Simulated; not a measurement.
An input for the program (SiOs):

File input.yaml:

```yaml
crystal:
  lattice:
    - [2.937789, 0.0, 0.0]
    - [0.0, 2.937789, 0.0]
    - [0.0, 0.0, 2.937789]
  atoms:
    - { symbol: Os, position: [0.0, 0.0, 0.0], spin: 0.2 }
    - { symbol: Si, position: [0.5, 0.5, 0.5], spin: 0.2 }
hamiltonian:
  xc: hf
  pseudopotentials: { kind: paw, core: large }
  dispersion: d3bjatm
magnetization:
  spin_polarized: true
kpoints:
  mp_grid: { grid: [6, 6, 6] }
scf:
  occupations: { method: tetrahedron }
  convergence: { dr2_threshold: 1.0e-06 }
output:
  forces: true
  stress: true
  eigenvalues: true
  bader: true
  populations: true
```

Potentials or basis: built-in PAW large core.

The run is started by

```sh
$ dft run input.yaml --threads 1 --pin off --max-ram 2560MiB --backend cpu --events-out ev --progress --plain --runs-dir out
```

Problem. What does the program do with it?

Solution. The run stopped without a result. It printed:

Output:

```text
Error: 2 input errors — fix all and re-run
```

Timing: the run behind this (2 atoms in its input) lasted 0.04 s of wall time on one thread of AMD EPYC 7B13 (Zen 3). The host was shared with other jobs. The program was a development build.
